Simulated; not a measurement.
## CdAg: stationary points along a deformation path

Theory: DFT LDA, scalar-relativistic, plane waves, PAW. Settings: plane waves to 420 eV, k-mesh 12×20×20 (Γ-centred), Gaussian smearing 0.15 eV. No spin polarisation. Energies are free energies at this smearing, counted from the undisturbed cell; pressure is positive in compression.

The starting cell (as given, not relaxed at this level; it stands at -7.2 GPa, and it needn't be the usual structure):

```
CELL_PARAMETERS angstrom
4.75954 0.00000 0.00000
0.00000 1.47540 2.70022
0.00000 -1.47540 2.70022
ATOMIC_POSITIONS crystal
Cd 0.50000 0.66056 0.66056
Ag 0.00000 0.33944 0.33944
```

At fixed volume and fractional coordinates, lengths along (0.000, 0.000, 1.000) are scaled against those across it; ρ is that ratio over its starting value. V = 18.961 Å³/atom. Δσ is the stress along the axis less the mean stress across it (compression positive).

```
    ρ  ΔE (meV/atom)  Δσ (GPa) space group
0.850           31.5      5.63         Amm2
0.920            6.7      2.57         Amm2
1.000            0.0     -0.60         Amm2
1.100           19.9     -4.67         Amm2
1.200           65.1     -8.37         Amm2
```

Q: How does the stress give the slope of the energy, and where is the energy stationary?

A: Along the path d ln(length) is 2/3 d ln ρ on the axis and −1/3 d ln ρ across it, so dE/d ln ρ = −(2/3) V Δσ: the energy falls with ρ where Δσ is positive. Δσ vanishes or changes sign between ρ = 0.920 and 1.000, a minimum (near 0.98 by linear interpolation). Pairs of stationary points between two samples would go unseen, and could change a minimum read from distant neighbours into a maximum.

Q: Integrate that slope from ρ = 1 to 1.200 by the trapezoid rule.

A: With V/N in Å³ and 1 eV/Å³ = 160.2 GPa the slopes at ρ = 1.000, 1.100, 1.200 are 47, 368, 660 meV/atom per unit of ln ρ. The steps add 19.8 + 44.8 = 64.6 meV/atom, against 65.1 from the energies; the trapezoid rule misses the curvature of the slope within each step.

Forces appear on the atoms along this scan, and letting them relax would lower the energy and soften the response. In a metal these slopes depend on the k mesh and the smearing.

Cost: 5 of the runs behind this (LDA single point; inputs of 2 atoms) needed 19 to 24 s of wall time each (median 20 s), on one thread (processor not recorded). The program was a development build.
